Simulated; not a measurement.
Here is a calculation.

Contents of input.yaml:

```yaml
crystal:
  lattice:
    - [0.0, 3.08, 3.08]
    - [3.08, 0.0, 3.08]
    - [3.08, 3.08, 0.0]
  atoms:
    - { symbol: Te, position: [0.5, 0.5, 0.5] }
    - { symbol: In, position: [0.0, 0.0, 0.0] }
hamiltonian:
  xc: pbesol
  pseudopotentials: { kind: paw }
kpoints:
  mp_grid: { grid: [8, 8, 8] }
scf:
  occupations: { method: fermi_dirac, width: 0.05 }
output:
  forces: true
  stress: true
  eigenvalues: true
```

Potentials or basis: built-in PAW.

Command:

```bash
$ dft run input.yaml --threads 2 --pin off --max-ram 5632MiB --backend cpu --events-out ev --progress --plain --runs-dir out
```

(1) Estimate the band gap on the k mesh.

(2) Estimate the pressure.

Results:

(1) none (metal or under the smearing width).

(2) 0.1 GPa.

Caveat: the PAW data sets come from PBE, with cores solved anew for the run's functional, which leaves a small shift of forces and pressure.
